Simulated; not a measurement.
Input for the program (plane-wave DFT, PAW):

```yaml
crystal:
  lattice:
    - [4.1118841894, 0.0, 0.0]
    - [-2.0559420947, 3.5609961655, 0.0]
    - [0.0, 0.0, 5.5125195]
  atoms:
    - { symbol: Te, position: [0.3333333333, 0.6666666667, 0.2273614626] }
    - { symbol: Te, position: [0.6666666667, 0.3333333333, 0.7726385374] }
    - { symbol: Rh, position: [0.0, 0.0, 0.0] }
basis:
  ecutwfc: 420
kpoints:
  mp_grid: { grid: [12, 12, 8] }
hamiltonian:
  xc: pbesol
scf:
  occupations: { method: gaussian, width: 0.1 }
output:
  forces: true
  stress: true
  eigenvalues: true
  populations: true
```

It can be run as
```bash
dft run input.yaml --threads 1 --pin off --backend cpu --events-out ev --progress --plain --runs-dir out  # memory cap (--max-ram) not shown
```

Level of theory: DFT PBEsol, scalar-relativistic, plane waves, PAW.

Abridged output:

```
Pseudopotentials: kind: paw
Pseudopotential: Te, paw, valence charge 16, recommended cutoff 420 eV (normal)
Pseudopotential: Rh, paw, valence charge 17, recommended cutoff 420 eV (normal)
Functional definition: PBEsol
Crystal: 3 atoms, lattice volume = 80.717 Å³
Basis set: ecut = 420 eV, 1567 PW (Γ), exchange–correlation on 60×60×80 points (8 copies of the dense FFT grid, shifted against one another)
Bands: 30, of which v1, the nominal top of the filled ones, is band 25 counted from 1 (24 counted from 0)
Symmetry: 12 space group operations
Space group: P-3m1 (ITA 164), of the structure as read, at distance tolerance 4.3e-5 Å
k-points: 131 of 1152
Initial density: superposition of atomic densities (neutral atoms: chi_scale 0, normalization atom), corrected by the library's trained network
Initial wavefunctions: pseudopotential atomic-orbital guess
Functional: x = pbesol(κ = 0.804, μ = 0.12345679), c = pbesol(β = 0.046)
SCF iter   1: F=—  HF=-20142.759130 eV  |F-HF|=—  |Δ(HF+E_count)|=         —  Δρ=3.68e-3  dr2=1.18e-2  ethr=1.77e-3  ⟨swp⟩=6.5  Hψ=17095  notcnv=0
SCF iter   2: F=—  HF=-20142.759416 eV  |F-HF|=—  |Δ(HF+E_count)|=   2.86e-4  Δρ=2.29e-3  dr2=4.87e-3  ethr=2.40e-5  ⟨swp⟩=2.0  Hψ=8216  notcnv=0  defer=143
SCF iter   3: F=—  HF=-20142.757752 eV  |F-HF|=—  |Δ(HF+E_count)|=   1.66e-3  Δρ=7.43e-4  dr2=5.31e-4  ethr=9.94e-6  ⟨swp⟩=2.0  Hψ=6463  notcnv=0  defer=143
SCF iter   4: F=—  HF=-20142.757630 eV  |F-HF|=—  |Δ(HF+E_count)|=   1.22e-4  Δρ=2.19e-4  dr2=6.18e-5  ethr=1.08e-6  ⟨swp⟩=2.0  Hψ=6454  notcnv=0  defer=143
SCF iter   5: F=—  HF=-20142.757619 eV  |F-HF|=—  |Δ(HF+E_count)|=   1.11e-5  Δρ=4.76e-5  dr2=1.53e-6  ethr=1.26e-7  ⟨swp⟩=2.1  Hψ=5280  notcnv=0  defer=143
SCF iter   6: F=—  HF=-20142.757619 eV  |F-HF|=—  |Δ(HF+E_count)|=   7.11e-8  Δρ=1.59e-5  dr2=1.49e-7  ethr=3.13e-9  ⟨swp⟩=2.0  Hψ=6464  notcnv=0  defer=143
SCF iter   7: F=-20142.757619 eV  HF=-20142.757619 eV  |F-HF|=6.33e-9  |Δ(HF+E_count)|=   7.07e-8  Δρ=3.00e-6  dr2=5.29e-9  ethr=2.04e-10  ⟨swp⟩=9.8  Hψ=16450  notcnv=0
SCF 1 converged in 7 iterations: F = -20142.757619 eV  dr2 = 5.29e-9
SCF converged after 7 iterations
Free energy (F): -20142.757619 eV
Harris-Foulkes:  -20142.757619 eV  (|F-HF|=6.33e-9)
Internal energy: -20142.746593 eV  (E = F + TS)
E sigma→0 (E₀):  -20142.752106 eV
Entropy (-TS):   -0.011026 eV (-3.675 meV/atom)
Fermi energy:    10.575220 eV
--- Per-component energies (eV) ---
  E_band       = -735.068237
  E_kinetic    = 935.384880
  E_local      = -5263.384656  (includes V_loc(G=0)·N_el)
  E_nonlocal   = -257.690223
  E_hartree    = 2685.574194
  E_xc         = -466.554065
  E_vxc        = -485.308140  (∫ρ·V_xc dr)
  E_paw        = -12695.164808  (= ΣΔE_a)
  E_vpaw       = -1035.223022  (= ΣTr[D̂ρ^β])
  E_aug_tail   = 0.000500  (compensation charges beyond the density's cutoff)
  E_ewald      = -5081.938245
  E_core_change = 1.025830  (= ΣΔE_core)
  E_smearing   = -0.011026  (= −TS)
--- Forces (eV/Å), atoms counted from 1 ---
  atom   1  Te     0.00000000     0.00000000    -0.04507022
  atom   2  Te     0.00000000     0.00000000     0.04507022
  atom   3  Rh     0.00000000     0.00000000     0.00000000
--- Stress (GPa, compression-positive) ---
       -6.957120       0.000000       0.000000
        0.000000      -6.957120       0.000000
        0.000000       0.000000      -3.739815
  P = ⅓ Tr σ = -5.8847 GPa (-58.847 kbar)
--- Band table (eV; the first three rows and the last of 131) ---
  k-point 0: bands = ["-67.2971", "-35.3040", "-35.3040", "-35.1327", "-26.2336", "-26.2336", "-26.2334", "-26.2307", "-26.2164", "-26.2164", "-26.1943", "-26.1943", "-26.1891", "-26.1891", "-2.1558", "0.5985", "5.5852", "6.3864", "6.3864", "8.7439", "8.7439", "9.9563", "10.8294", "10.8294", "12.0483", "12.8623", "12.8623", "14.6414", "16.0893", "17.3860"]
  k-point 1: bands = ["-67.2971", "-35.3040", "-35.3040", "-35.1327", "-26.2334", "-26.2332", "-26.2332", "-26.2307", "-26.2168", "-26.2168", "-26.1943", "-26.1943", "-26.1890", "-26.1890", "-2.1104", "0.4672", "5.7972", "6.3947", "6.3947", "8.7403", "8.7403", "9.9300", "10.7760", "10.7760", "11.8086", "12.9448", "12.9448", "14.6651", "16.3547", "17.2926"]
  k-point 2: bands = ["-67.2971", "-35.3040", "-35.3040", "-35.1327", "-26.2335", "-26.2323", "-26.2323", "-26.2306", "-26.2180", "-26.2180", "-26.1943", "-26.1943", "-26.1887", "-26.1887", "-1.9858", "0.1553", "6.3416", "6.4151", "6.4151", "8.7318", "8.7318", "9.8189", "10.6561", "10.6561", "11.2601", "13.1424", "13.1424", "14.8743", "16.8354", "17.0798"]
  k-point 130: bands = ["-67.2970", "-35.3064", "-35.3064", "-35.1325", "-26.2339", "-26.2339", "-26.2328", "-26.2217", "-26.2217", "-26.2190", "-26.1937", "-26.1912", "-26.1912", "-26.1872", "-0.2492", "-0.2492", "5.9601", "5.9601", "6.2765", "8.1332", "8.1430", "8.1430", "9.0115", "9.6213", "9.6213", "13.3429", "13.3429", "17.8032", "17.8032", "18.0758"]
--- Löwdin populations: 3 sites ---
  site symbol q [e]
     0     Te     15.8844
     1     Te     15.8844
     2     Rh     17.0179
  spilling = 0.004354 (of n_electrons = 49.000000)
```

The calculation finished and met its thresholds.

The PBEsol single point behind this (3 atoms in its input) took 11 s of wall time on one thread (processor not recorded). The program was a development build.
